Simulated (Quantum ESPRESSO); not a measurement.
# CsAuBr3 (I4/mmm) in Quantum ESPRESSO: a series of runs

Runs on CsAuBr3. Level: PBEsol. Tasks: single point, equation of state.

Program: Quantum ESPRESSO 7.5. These are calculated values, not measurements. Logs are shortened: lines on timing, memory, paths and dates and some standing lists are left out, and cuts for length are marked.

## (1) The structure

Symmetry: I4/mmm, No. 139, tetragonal system. The conventional cell has a = 7.759 Å, b = 7.759 Å, c = 11.308 Å, α = 90.00°, β = 90.00°, γ = 90.00°. Around Au (site symmetry 4/mmm) lie 2 Br at 2.40 Å. Around Au (site symmetry 4/mmm) lie 4 Br at 2.44 Å. Around Cs (site symmetry -4m2) lie 12 Br at 3.90 to 3.95 Å. Br (site symmetry 4mm) is surrounded by 1 Au at 2.40 Å. Br (site symmetry m2m) is surrounded by 1 Au at 2.44 Å.

## (2) Single point, PBEsol, 32.00 Å³/atom

Input file pw.in:

```
&CONTROL
  calculation = 'scf'
  prefix = 'pwscf'
  outdir = './tmp'
  pseudo_dir = './pseudo'
  tstress = .true.
  disk_io = 'nowf'
/
&SYSTEM
  ibrav = 0
  nat = 10
  ntyp = 3
  ecutwfc = 45
  ecutrho = 360
  nbnd = 54
  occupations = 'smearing'
  smearing = 'fd'
  degauss = 0.00367493
/
&ELECTRONS
  conv_thr = 2d-09
  electron_maxstep = 120
  mixing_beta = 0.5
/
ATOMIC_SPECIES
Au   196.9666 au_pbesol_v1.uspp.F.UPF
Cs   132.9055 cs_pbesol_v1.uspp.F.UPF
Br    79.9040 br_pbesol_v1.4.uspp.F.UPF
CELL_PARAMETERS angstrom
  -3.8004022674    3.8004022674    5.5385308794
   3.8004022674   -3.8004022674    5.5385308794
   3.8004022674    3.8004022674   -5.5385308794
ATOMIC_POSITIONS crystal
Au     0.5000000000    0.5000000000    0.0000000000
Au     0.0000000000    0.0000000000    0.0000000000
Cs     0.2500000000    0.7500000000    0.5000000000
Cs     0.7500000000    0.2500000000    0.5000000000
Br     0.2878000000    0.2878000000    0.0000000000
Br     0.7122000000    0.7122000000    0.0000000000
Br     0.7780000000    0.2220000000    0.0000000000
Br     0.7780000000    0.7780000000    0.5560000000
Br     0.2220000000    0.7780000000    0.0000000000
Br     0.2220000000    0.2220000000    0.4440000000
K_POINTS automatic
4 4 4 0 0 0
```

Potentials or basis: GBRV 1.5 PBEsol.

The run is started by

```sh
OMP_NUM_THREADS=1 mpirun -n 2 pw.x -nk 2 -in pw.in > pw.out
```

pw.out:

```text
This program is part of the open-source Quantum ESPRESSO suite
     for quantum simulation of materials; please cite
[... 6 lines left out ...]
     using ibrav=0 with symmetry is DISCOURAGED, use correct ibrav instead

     K-points division:     npool     =       2
     Subspace diagonalization in iterative solution of the eigenvalue problem:
     a serial algorithm will be used

     G-vector sticks info
     --------------------
     sticks:   dense  smooth     PW     G-vecs:    dense   smooth      PW
     Sum        6087    3047    919               249011    88149   14693

     Using Slab Decomposition

     bravais-lattice index     =            0
     lattice parameter (alat)  =      14.5842  a.u.
     unit-cell volume          =    2159.2867 (a.u.)^3
     number of atoms/cell      =           10
     number of atomic types    =            3
     number of electrons       =        82.00
     number of Kohn-Sham states=           54
     kinetic-energy cutoff     =      45.0000  Ry
     charge density cutoff     =     360.0000  Ry
     scf convergence threshold =      2.0E-09
     mixing beta               =       0.5000
     number of iterations used =            8  plain     mixing
     Exchange-correlation= SLA  PW   PSX  PSC
                           (   1   4  10   8   0   0   0)

     celldm(1)=  14.584161  celldm(2)=   0.000000  celldm(3)=   0.000000
     celldm(4)=   0.000000  celldm(5)=   0.000000  celldm(6)=   0.000000

     crystal axes: (cart. coord. in units of alat)
               a(1) = (  -0.492433   0.492433   0.717649 )
               a(2) = (   0.492433  -0.492433   0.717649 )
               a(3) = (   0.492433   0.492433  -0.717649 )

     reciprocal axes: (cart. coord. in units 2 pi/alat)
               b(1) = (  0.000000  1.015367  0.696720 )
               b(2) = (  1.015367  0.000000  0.696720 )
               b(3) = (  1.015367  1.015367  0.000000 )

     PseudoPot. # 1 for Au read from file:
     au_pbesol_v1.uspp.F.UPF
     Pseudo is Ultrasoft + core correction, Zval = 11.0
     Generated by new atomic code, or converted to UPF format
     Using radial grid of  985 points,  7 beta functions with:
                l(1) =   0
                l(2) =   0
                l(3) =   1
                l(4) =   1
                l(5) =   2
                l(6) =   2
                l(7) =   3
     Q(r) pseudized with  6 coefficients,  rinner =    1.900   1.900   1.900
                                                       1.900   1.900   1.900
                                                       1.900

     PseudoPot. # 2 for Cs read from file:
     cs_pbesol_v1.uspp.F.UPF
     Pseudo is Ultrasoft + core correction, Zval =  9.0
     Generated by new atomic code, or converted to UPF format
     Using radial grid of  905 points,  6 beta functions with:
                l(1) =   0
                l(2) =   0
                l(3) =   1
                l(4) =   1
                l(5) =   2
                l(6) =   2
     Q(r) pseudized with  6 coefficients,  rinner =    1.500   1.500   1.500
                                                       1.500   1.500

     PseudoPot. # 3 for Br read from file:
     br_pbesol_v1.4.uspp.F.UPF
     Pseudo is Ultrasoft + core correction, Zval =  7.0
     Generated by new atomic code, or converted to UPF format
     Using radial grid of  879 points,  6 beta functions with:
                l(1) =   0
                l(2) =   0
                l(3) =   1
                l(4) =   1
                l(5) =   2
                l(6) =   2
     Q(r) pseudized with  8 coefficients,  rinner =    1.200   1.200   1.200
                                                       1.200   1.200

     atomic species   valence    mass     pseudopotential
     Au               11.00   196.96660     Au( 1.00)
     Cs                9.00   132.90550     Cs( 1.00)
     Br                7.00    79.90400     Br( 1.00)

     16 Sym. Ops., with inversion, found

   Cartesian axes

     site n.     atom                  positions (alat units)
         1        Au     tau(   1) = (   0.0000000   0.0000000   0.7176488  )
         2        Au     tau(   2) = (   0.0000000   0.0000000   0.0000000  )
         3        Cs     tau(   3) = (   0.4924328   0.0000000   0.3588244  )
         4        Cs     tau(   4) = (   0.0000000   0.4924328   0.3588244  )
         5        Br     tau(   5) = (   0.0000000   0.0000000   0.4130787  )
         6        Br     tau(   6) = (   0.0000000   0.0000000   1.0222190  )
         7        Br     tau(   7) = (  -0.2737926   0.2737926   0.7176488  )
         8        Br     tau(   8) = (   0.2737926   0.2737926   0.7176488  )
         9        Br     tau(   9) = (   0.2737926  -0.2737926   0.7176488  )
        10        Br     tau(  10) = (   0.2186402   0.2186402  -0.0000000  )

     number of k points=    13  Fermi-Dirac smearing, width (Ry)=  0.0037
[... 79 lines left out ...]
     1.0961   1.4072   1.7635   2.0360   2.2275   2.4094   2.4115   2.5575
     2.7277   2.8423   2.9774   2.9911   3.0374   3.3353   3.5314   3.6026
     3.8486   6.4519   9.1336  10.0253  10.3285  10.3652  10.4164  10.7246
    10.7252  10.9566  11.0423  11.1309  11.5937  11.6362

          k = 0.2538 0.0000 0.1742 ( 11031 PWs)   bands (ev):
[... 11 lines left out ...]
   -15.8268 -15.8244 -10.4571 -10.0828  -9.8658  -9.8512  -9.7861  -9.6399
    -2.7268  -2.7074  -2.6811  -2.6770  -2.6372  -2.6337  -1.8158  -1.4955
    -1.0604  -0.8921  -0.0681   0.0368   0.3891   0.5690   0.6001   0.6540
     0.7718   1.6712   1.8591   2.2382   2.3404   2.4318   2.5532   2.6201
     2.8793   2.9289   3.1210   3.2092   3.3165   3.4395   3.5567   3.6278
     3.7573   5.9874   8.5129   9.2032  10.0848  10.2235  10.4594  10.5253
    10.7514  10.7799  11.0495  11.2244  11.3153  11.5246

          k =-0.5077-0.0000-0.3484 ( 11016 PWs)   bands (ev):

   -15.8258 -15.8257 -10.4627 -10.0866  -9.8669  -9.8382  -9.7871  -9.6342
    -2.7316  -2.7234  -2.7181  -2.7083  -2.6293  -2.6269  -1.6722  -1.4647
    -1.0474  -0.8980   0.0018   0.0362   0.0381   0.4480   0.4702   0.5332
     0.6200   1.6025   2.1386   2.3457   2.4896   2.5174   2.6989   2.7080
     2.8343   2.8460   3.1780   3.4137   3.4770   3.5106   3.5133   3.7538
     4.3069   5.3375   8.1516   8.3818   9.9087   9.9739  10.2033  10.2202
    10.4343  10.5905  11.1503  11.1651  11.3988  11.6573

          k =-0.2538 0.2538-0.3484 ( 11004 PWs)   bands (ev):

   -15.8280 -15.8235 -10.4770 -10.0533  -9.8628  -9.8507  -9.7965  -9.6339
    -2.7452  -2.7371  -2.6891  -2.6647  -2.6577  -2.6430  -1.7867  -1.5338
    -1.0122  -0.9034  -0.0090   0.0193   0.2469   0.4541   0.5790   0.6212
     0.8275   1.7092   1.9291   2.2061   2.3493   2.5349   2.5709   2.7200
     2.8951   2.9438   3.0459   3.3088   3.3548   3.5576   3.5781   3.6683
     3.9737   5.7931   7.9636   9.4219   9.8629   9.9752  10.2036  10.2560
    10.6564  10.7048  10.9106  11.0152  11.3359  11.4756

          k = 0.5077 0.5077 0.3484 ( 10988 PWs)   bands (ev):
[... 11 lines left out ...]
   -15.8305 -15.8216 -10.5256  -9.9327  -9.8609  -9.8609  -9.8442  -9.6304
    -2.7683  -2.7683  -2.7234  -2.6915  -2.6649  -2.6649  -1.8135  -1.7036
    -1.0089  -0.9187   0.0145   0.0145   0.4375   0.6419   0.6419   0.7618
     0.7618   1.7455   1.8398   1.9105   2.6033   2.6786   2.6786   2.6846
     2.9191   3.0332   3.0332   3.3131   3.3131   3.4463   3.7240   3.7240
     3.7341   6.3472   7.5981   9.1851   9.6773   9.7057   9.9387   9.9387
    10.2872  10.4700  10.8514  10.8610  10.9732  10.9732

          k =-1.0154-0.2538-0.1742 ( 11002 PWs)   bands (ev):

   -15.8276 -15.8237 -10.4836 -10.0373  -9.8662  -9.8403  -9.8135  -9.6369
    -2.7272  -2.7162  -2.6883  -2.6754  -2.6407  -2.6344  -1.6879  -1.6199
    -1.0976  -0.9484   0.0186   0.0309   0.3708   0.5658   0.5691   0.6405
     0.7840   1.6547   1.9276   2.1531   2.3496   2.5432   2.6040   2.6468
     2.7097   2.8447   3.1944   3.2381   3.2688   3.5963   3.6033   3.7210
     3.8016   5.8547   8.4718   9.1797   9.9985  10.2755  10.3770  10.5945
    10.8392  10.8455  10.9913  11.0104  11.1733  11.4237

          k = 0.0000 0.5077 0.0000 ( 10999 PWs)   bands (ev):

   -15.8274 -15.8241 -10.4685 -10.0771  -9.8672  -9.8378  -9.7827  -9.6417
    -2.7338  -2.7224  -2.7067  -2.6696  -2.6549  -2.6502  -1.6719  -1.4981
    -1.1463  -0.8959  -0.0189   0.0315   0.0441   0.4535   0.5379   0.6325
     1.2161   1.5138   1.6325   2.3990   2.4619   2.4981   2.5168   2.7226
     2.8290   2.8457   3.1561   3.1749   3.4415   3.5742   3.6711   3.7843
     4.3700   5.3280   8.0438   9.3300   9.9670  10.0897  10.1538  10.1746
    10.5416  10.6354  10.8900  11.0645  11.1531  11.2639

          k =-0.7615-0.2538 0.0000 ( 11014 PWs)   bands (ev):

   -15.8260 -15.8249 -10.4638 -10.0701  -9.8633  -9.8497  -9.7968  -9.6428
    -2.7067  -2.6824  -2.6789  -2.6737  -2.6385  -2.6278  -1.7742  -1.5128
    -1.1392  -0.9402  -0.0267   0.0411   0.2497   0.5341   0.6246   0.8349
     1.2801   1.5544   1.6676   2.1444   2.2344   2.4002   2.4743   2.5501
     2.7556   2.8238   3.0103   3.0883   3.2826   3.5551   3.6559   3.7346
     3.9673   5.7506   9.2866   9.3859  10.3965  10.4115  10.6156  10.7200
    10.8727  10.8845  11.0333  11.2090  11.2960  11.3259

          k =-1.0154-1.0154-0.6967 ( 10990 PWs)   bands (ev):

   -15.8283 -15.8228 -10.5028  -9.9651  -9.8654  -9.8654  -9.8426  -9.6388
    -2.7157  -2.7157  -2.6791  -2.6491  -2.6491  -2.6155  -1.7338  -1.7030
    -1.1453  -0.9990   0.0229   0.0229   0.6431   0.6431   0.7340   0.7340
     1.2971   1.5615   1.6964   1.9099   2.0112   2.5919   2.6033   2.6033
     2.8222   2.8783   2.9605   2.9605   3.2272   3.2272   3.7198   3.7198
     3.7258   6.3434   9.0370   9.8163  10.3399  10.3947  10.3947  10.5093
    10.8341  10.8436  10.8789  11.0457  11.2236  11.4839

     the Fermi energy is     4.8407 ev

!    total energy              =    -598.98789117 Ry
     estimated scf accuracy    <          5.8E-11 Ry
     smearing contrib. (-TS)   =      -0.00000106 Ry
     internal energy E=F+TS    =    -598.98789011 Ry

     The total energy is F=E-TS. E is the sum of the following terms:
     one-electron contribution =     -81.64877663 Ry
     hartree contribution      =      87.20054102 Ry
     xc contribution           =    -302.31073201 Ry
     ewald contribution        =    -302.22892250 Ry

     convergence has been achieved in  12 iterations

     Computing stress (Cartesian axis) and pressure

          total   stress  (Ry/bohr**3)                   (kbar)     P=       31.01
   0.00021702   0.00000000   0.00000000           31.92        0.00        0.00
   0.00000000   0.00021702   0.00000000            0.00       31.92        0.00
   0.00000000  -0.00000000   0.00019845            0.00       -0.00       29.19

=------------------------------------------------------------------------------=
   JOB DONE.
=------------------------------------------------------------------------------=
```

It took 4 min on 2 MPI ranks of Intel Xeon Platinum 8488C (Sapphire Rapids), shared host; peak memory 1.9 GiB.

What came out:

* Free energy: -8149.6454 eV
* Pressure: 3.1 GPa
* Band gap on the k mesh: 0.96 eV, direct

Caveat: spin-orbit coupling is left out, which moves the levels of the heavy elements.

## (3) Single point, PBEsol, 32.68 Å³/atom

Changes to pw.in since step 2:

```diff
@@ -29,5 +29,5 @@
 CELL_PARAMETERS angstrom
-  -3.8004022674    3.8004022674    5.5385308794
-   3.8004022674   -3.8004022674    5.5385308794
-   3.8004022674    3.8004022674   -5.5385308794
+  -3.8271665454    3.8271665454    5.5775359031
+   3.8271665454   -3.8271665454    5.5775359031
+   3.8271665454    3.8271665454   -5.5775359031
 ATOMIC_POSITIONS crystal
```

Potentials or basis: GBRV 1.5 PBEsol.

The run is started by

```sh
OMP_NUM_THREADS=1 mpirun -n 2 pw.x -nk 2 -in pw.in > pw.out
```

Wall time 3.9 min (2 MPI ranks of Intel Xeon Platinum 8488C (Sapphire Rapids), shared host); peak memory 2 GiB.

It converged, with:

```yaml
Free_energy: -8149.7571 eV
Pressure: 2.1 GPa
Band_gap_on_the_k_mesh: 0.94 eV, direct
```

Caveat: spin-orbit coupling is left out, which moves the levels of the heavy elements.

## (4) Single point, PBEsol, 33.36 Å³/atom

Changes to pw.in since step 3:

```diff
@@ -29,5 +29,5 @@
 CELL_PARAMETERS angstrom
-  -3.8271665454    3.8271665454    5.5775359031
-   3.8271665454   -3.8271665454    5.5775359031
-   3.8271665454    3.8271665454   -5.5775359031
+  -3.8535616316    3.8535616316    5.6160028835
+   3.8535616316   -3.8535616316    5.6160028835
+   3.8535616316    3.8535616316   -5.6160028835
 ATOMIC_POSITIONS crystal
```

The run is started by

```sh
OMP_NUM_THREADS=1 mpirun -n 2 pw.x -nk 2 -in pw.in > pw.out
```

Wall time 3.7 min (2 MPI ranks of Intel Xeon Platinum 8488C (Sapphire Rapids), shared host); peak memory 2 GiB.

The run converged. Its results:

| Property | Result |
| --- | --- |
| Free energy | -8149.8304 eV |
| Pressure | 1.3 GPa |
| Band gap on the k mesh | 0.91 eV, direct |

Caveat: spin-orbit coupling is left out, which moves the levels of the heavy elements.

## (5) Single point, PBEsol, 34.04 Å³/atom

Changes to pw.in since step 4:

```diff
@@ -29,5 +29,5 @@
 CELL_PARAMETERS angstrom
-  -3.8535616316    3.8535616316    5.6160028835
-   3.8535616316   -3.8535616316    5.6160028835
-   3.8535616316    3.8535616316   -5.6160028835
+  -3.8796000000    3.8796000000    5.6539500000
+   3.8796000000   -3.8796000000    5.6539500000
+   3.8796000000    3.8796000000   -5.6539500000
 ATOMIC_POSITIONS crystal
```

The run is started by

```sh
OMP_NUM_THREADS=1 mpirun -n 2 pw.x -nk 2 -in pw.in > pw.out
```

Run time: 3.8 min. Hardware: 2 MPI ranks of Intel Xeon Platinum 8488C (Sapphire Rapids), shared host; peak memory 2 GiB.

The run converged. Its results:

- Free energy: -8149.8698 eV
- Pressure: 0.5 GPa
- Band gap on the k mesh: 0.89 eV, direct

Caveat: spin-orbit coupling is left out, which moves the levels of the heavy elements.

## (6) Single point, PBEsol, 34.72 Å³/atom

Changes to pw.in since step 5:

```diff
@@ -29,5 +29,5 @@
 CELL_PARAMETERS angstrom
-  -3.8796000000    3.8796000000    5.6539500000
-   3.8796000000   -3.8796000000    5.6539500000
-   3.8796000000    3.8796000000   -5.6539500000
+  -3.9052934640    3.9052934640    5.6913944687
+   3.9052934640   -3.9052934640    5.6913944687
+   3.9052934640    3.9052934640   -5.6913944687
 ATOMIC_POSITIONS crystal
```

Potentials or basis: GBRV 1.5 PBEsol.

The run is started by

```sh
OMP_NUM_THREADS=1 mpirun -n 2 pw.x -nk 2 -in pw.in > pw.out
```

It took 4 min on 2 MPI ranks of Intel Xeon Platinum 8488C (Sapphire Rapids), shared host; peak memory 2.1 GiB.

The run converged. Its results:

```
Free energy            : -8149.8790 eV
Pressure               : -0.1 GPa
Band gap on the k mesh : 0.87 eV, direct
```

Caveat: spin-orbit coupling is left out, which moves the levels of the heavy elements.

## (7) Single point, PBEsol, 35.40 Å³/atom

Changes to pw.in since step 6:

```diff
@@ -29,5 +29,5 @@
 CELL_PARAMETERS angstrom
-  -3.9052934640    3.9052934640    5.6913944687
-   3.9052934640   -3.9052934640    5.6913944687
-   3.9052934640    3.9052934640   -5.6913944687
+  -3.9306532231    3.9306532231    5.7283526112
+   3.9306532231   -3.9306532231    5.7283526112
+   3.9306532231    3.9306532231   -5.7283526112
 ATOMIC_POSITIONS crystal
```

The run is started by

```sh
OMP_NUM_THREADS=1 mpirun -n 2 pw.x -nk 2 -in pw.in > pw.out
```

It took 4.1 min on 2 MPI ranks of Intel Xeon Platinum 8488C (Sapphire Rapids), shared host; peak memory 2.1 GiB.

It converged, with:

```
Free energy            : -8149.8617 eV
Pressure               : -0.7 GPa
Band gap on the k mesh : 0.85 eV, direct
```

Caveat: spin-orbit coupling is left out, which moves the levels of the heavy elements.

## (8) Single point, PBEsol, 36.08 Å³/atom

Changes to pw.in since step 7:

```diff
@@ -29,5 +29,5 @@
 CELL_PARAMETERS angstrom
-  -3.9306532231    3.9306532231    5.7283526112
-   3.9306532231   -3.9306532231    5.7283526112
-   3.9306532231    3.9306532231   -5.7283526112
+  -3.9556899059    3.9556899059    5.7648399173
+   3.9556899059   -3.9556899059    5.7648399173
+   3.9556899059    3.9556899059   -5.7648399173
 ATOMIC_POSITIONS crystal
```

The run is started by

```sh
OMP_NUM_THREADS=1 mpirun -n 2 pw.x -nk 2 -in pw.in > pw.out
```

Run time: 4.2 min. Hardware: 2 MPI ranks of Intel Xeon Platinum 8488C (Sapphire Rapids), shared host; peak memory 2.1 GiB.

The run converged. Its results:

```
Free energy            : -8149.8208 eV
Pressure               : -1.2 GPa
Band gap on the k mesh : 0.83 eV, direct
```

Caveat: spin-orbit coupling is left out, which moves the levels of the heavy elements.

## (9) Equation of state, PBEsol

Potentials or basis: GBRV 1.5 PBEsol.

This step only gathers the single runs of the series.

What came out:

* Equilibrium volume: 34.60 Å³/atom
* Bulk modulus at fixed shape and positions: 32 GPa
* Pressure derivative of the bulk modulus: 5.2

Energy against volume, from the lowest point:
```tsv
volume (Å³/atom)	energy (meV/atom)
31.997	23.36
32.678	12.19
33.359	4.86
34.040	0.92
34.721	0.00
35.401	1.74
36.082	5.82
```

Caveat: the cell was scaled at fixed shape and fractional positions, which overstates the stiffness of a crystal with free parameters, most of all of layers and chains. The run has no spin-orbit coupling, so splittings on Au, Cs are missing.
